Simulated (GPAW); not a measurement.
Here is a GPAW 26.7.0 calculation.

The input run.py:

```python
from ase import Atoms
from ase.dft.bandgap import bandgap
from ase.io import write
from ase.units import GPa
from gpaw import GPAW, PW

atoms = Atoms(['La', 'Sb'],
              cell=[[0.0, 3.245, 3.245],
                    [3.245, 0.0, 3.245],
                    [3.245, 3.245, 0.0]],
              scaled_positions=[[0.0, 0.0, 0.0],
                                [0.5, 0.5, 0.5]],
              pbc=True)

calc = GPAW(mode=PW(800),
            xc='LDA',
            kpts={'size': (7, 7, 7), 'gamma': True},
            occupations={'name': 'fermi-dirac', 'width': 0.05},
            nbands=27,
            convergence={'density': 1e-05, 'energy': 1e-05},
            maxiter=150,
            txt='gpaw.txt')
atoms.calc = calc
energy = atoms.get_potential_energy()
forces = atoms.get_forces()
stress = atoms.get_stress()
calc.write('gs.gpw')
write('result.traj', atoms)
print(f'Energy: {energy:.6f} eV')
print('Forces (eV/A):')
print(forces.round(4))
print('Stress (GPa):', (stress / GPa).round(3))
print('Fermi level:', round(calc.get_fermi_level(), 4), 'eV')
print(f'Gap: {bandgap(calc)[0]:.4f} eV, direct: {bandgap(calc, direct=True)[0]:.4f} eV')

path = atoms.cell.bandpath('GXWKGLUWLK,UX', npoints=60, eps=1e-4)
bs_calc = calc.fixed_density(kpts=path, symmetry='off', nbands=42,
                             convergence={'bands': 'CBM+6.0', 'eigenstates': 1e-6}, txt='bands.txt')
bs = bs_calc.band_structure()
bs.write('bs.json')
print(f'Gap on the path: {bandgap(bs_calc)[0]:.4f} eV')
```

Potentials or basis: the program's PAW data sets (release 1.2.1) made for this functional, pw.

Launch:

```sh
$ OMP_NUM_THREADS=1 python run.py
```

(1) Predict the pressure.

(2) Estimate the band gap along the path.

Answers

(1) -2.4 GPa.

(2) none (metal or under the smearing width).

Caveat: one-centre terms of the f shell are cut off; spin-orbit coupling is left out, which moves the levels of the heavy elements.

Run time: the LDA band structure behind this (2 atoms in its input) needed 59 s of wall time on one thread of Intel Xeon 6975P-C (Granite Rapids). The host was shared with other jobs.
